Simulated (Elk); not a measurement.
# TaP (I4_1/amd) in Elk: further runs

One crystal, TaP, is run at these levels: PBEsol+D3, PBEsol+D3(BJ), PBEsol+D4; tasks: equation of state.

Everything below comes from runs of Elk 11.2.3 (patched build). Logs are shortened: lines on timing, memory, paths and dates and some standing lists are left out, and cuts for length are marked.

## 1. Starting point

The structure is tetragonal, space group I4_1/amd (No. 141). The conventional cell has a = 3.330 Å, b = 3.330 Å, c = 11.390 Å, α = 90.00°, β = 90.00°, γ = 90.00°. Around Ta (site symmetry -4m2) lie 4 P at 2.35 Å. Around P (site symmetry -4m2) lie 4 Ta at 2.35 Å.

Measurements of this composition are mostly on another form, of space group No. 109.

## 2. Equation of state, PBEsol+D3

run.py reads:

```python
from ase import Atoms
from dftd3.ase import DFTD3
from dftd4.ase import DFTD4
from ase.calculators.elk import ELK, ElkProfile

atoms = Atoms(['Ta', 'Ta', 'P', 'P'],
              cell=[[-1.6650000000, 1.6650000000, 5.6950000000],
                    [1.6650000000, -1.6650000000, 5.6950000000],
                    [1.6650000000, 1.6650000000, -5.6950000000]],
              scaled_positions=[[0.7500000000, 0.2500000000, 0.5000000000],
                                [0.0000000000, 0.0000000000, 0.0000000000],
                                [0.2500000000, 0.7500000000, 0.5000000000],
                                [0.5000000000, 0.5000000000, 0.0000000000]],
              pbc=True)
params = {
    'tasks': [[0]],
    'xctype': 22,
    'ngridk': [9, 9, 9],
    'rgkmax': 10.0,
    'gmaxvr': 20.0,
    'lmaxapw': 10,
    'lmaxo': 10,
    'nrmtscf': 1.5,
    'nxlo': 2,
    'lorbcnd': True,
    'nempty': 8,
    'epspot': 1e-06,
    'epsengy': 1e-05,
    'maxscl': 120,
    'stype': 3,
    'swidth': 0.001837466,
    'tforce': True,
}
atoms.calc = ELK(profile=ElkProfile(command="elk", sppath="./"), directory=".", **params)
print("forces (eV/A)")
print(atoms.get_forces().round(5))
print("energy (eV)", atoms.get_potential_energy())
for name, calc in [('D3', DFTD3(method='pbesol', damping='d3zero')), ('D3(BJ)', DFTD3(method='pbesol', damping='d3bj')), ('D4', DFTD4(method='pbesol'))]:
    copy = atoms.copy()
    copy.calc = calc
    print("dispersion", name, "energy (eV)", copy.get_potential_energy())
print("Fermi level (eV)", atoms.calc.get_fermi_level())
```

Potentials or basis: APW+lo converged.

The run is started by

```bash
$ OMP_NUM_THREADS=4 python run.py
```

standard output:

```text
volume (A^3/atom)  free energy (eV/atom)
14.84055  -217188.143067
15.15631  -217188.183021
15.47206  -217188.212738
15.78782  -217188.233176
16.10358  -217188.245227
16.41933  -217188.249676
16.73509  -217188.247222
```

output_name:

```text
standard output
```

Wall time 59 min (4 threads of Arm Neoverse V1, shared host).

What came out:

```yaml
Equilibrium_volume: 16.46 Å³/atom
Bulk_modulus_at_fixed_shape_and_positions: 180 GPa
Pressure_derivative_of_the_bulk_modulus: 4.1
```

Energy against volume, from the lowest point:
```tsv
volume (Å³/atom)	energy (meV/atom)
14.841	106.61
15.156	66.66
15.472	36.94
15.788	16.50
16.104	4.45
16.419	0.00
16.735	2.45
```

Caveat: the cell was scaled at fixed shape and fractional positions, which overstates the stiffness of a crystal with free parameters, most of all of layers and chains.

## 3. Equation of state, PBEsol+D3(BJ)

run.py is that of step 2.

Potentials or basis: APW+lo converged.

The run is started by

```bash
$ OMP_NUM_THREADS=4 python run.py
```

Run time: 59 min. Hardware: 4 threads of Arm Neoverse V1, shared host.

Results (log left out):

* Equilibrium volume: 16.29 Å³/atom
* Bulk modulus at fixed shape and positions: 185 GPa
* Pressure derivative of the bulk modulus: 4.0

Energy against volume, from the lowest point:
```csv
volume (Å³/atom),energy (meV/atom)
14.841,86.12
15.156,50.52
15.472,25.01
15.788,8.66
16.104,0.58
16.419,0.00
16.735,6.24
```

Caveat: the cell was scaled at fixed shape and fractional positions, which overstates the stiffness of a crystal with free parameters, most of all of layers and chains. Spin-orbit coupling is left out, which matters for the levels of Ta.

## 4. Equation of state, PBEsol+D4

run.py is that of step 3.

The run is started by

```bash
$ OMP_NUM_THREADS=4 python run.py
```

Run time: 59 min. Hardware: 4 threads of Arm Neoverse V1, shared host.

The run converged. Its results:

```
Equilibrium volume                        : 16.59 Å³/atom
Bulk modulus at fixed shape and positions : 179 GPa
Pressure derivative of the bulk modulus   : 4.0
```

Energy against volume, from the lowest point:
```csv
volume (Å³/atom),energy (meV/atom)
14.841,123.98
15.156,80.24
15.472,46.94
15.788,23.10
16.104,7.85
16.419,0.39
16.735,0.00
```

Caveat: the cell was scaled at fixed shape and fractional positions, which overstates the stiffness of a crystal with free parameters, most of all of layers and chains.

## 5. The runs side by side

```tsv
level	V0 of scaled cells (Å³/atom)	B0 (GPa)
PBEsol+D3	16.46	180
PBEsol+D3(BJ)	16.29	185
PBEsol+D4	16.59	179
```

Alike in all rows: task equation of state; potentials or basis APW+lo converged; no spin polarisation; cell as given; k mesh 9 × 9 × 9; smearing fermi-dirac 0.05 eV; rgkmax 10.

Caveats: the cell was scaled at fixed shape and fractional positions, which overstates the stiffness of a crystal with free parameters, most of all of layers and chains.

Compare energies only between runs with the same functional and basis.
